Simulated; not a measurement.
Input of a run:

input.yaml

```yaml
crystal:
  lattice:
    - [3.65148264, 0.0, 0.0]
    - [0.0, 3.65148264, 0.0]
    - [0.0, 0.0, 3.65148264]
  atoms:
    - { symbol: Au, position: [0.0, 0.0, 0.0] }
    - { symbol: "Y", position: [0.5, 0.5, 0.5] }
hamiltonian:
  xc: rpbe
  pseudopotentials: { kind: paw }
  dispersion: d3bj
kpoints:
  mp_grid: { grid: [8, 8, 8] }
scf:
  occupations: { method: methfessel_paxton, width: 0.1 }
output:
  forces: true
  stress: true
  eigenvalues: true
```

Potentials or basis: built-in PAW.

The run is started by

```bash
$ dft run input.yaml --threads 2 --pin off --max-ram 5632MiB --backend cpu --events-out ev --progress --plain --runs-dir out
```

(1) What does it give for the pressure?

(2) What does it give for the band gap on the k mesh?

## Answers

(1) -26.4 GPa.

(2) none (metal or under the smearing width).

Caveat: so large a pressure means that the cell lies far from this level's equilibrium, or that cutoff or potentials fall short; pairwise dispersion overbinds metals, which lowers pressure and volume; the PAW data sets come from PBE, with cores solved anew for the run's functional, which leaves a small shift of forces and pressure.

Time and hardware: the RPBE+D3(BJ) single point behind this (2 atoms in its input) needed 1.1 s of wall time on 2 threads of Arm Neoverse V2, with a peak memory of 0.32 GiB. The host was shared, and the program was a development build.
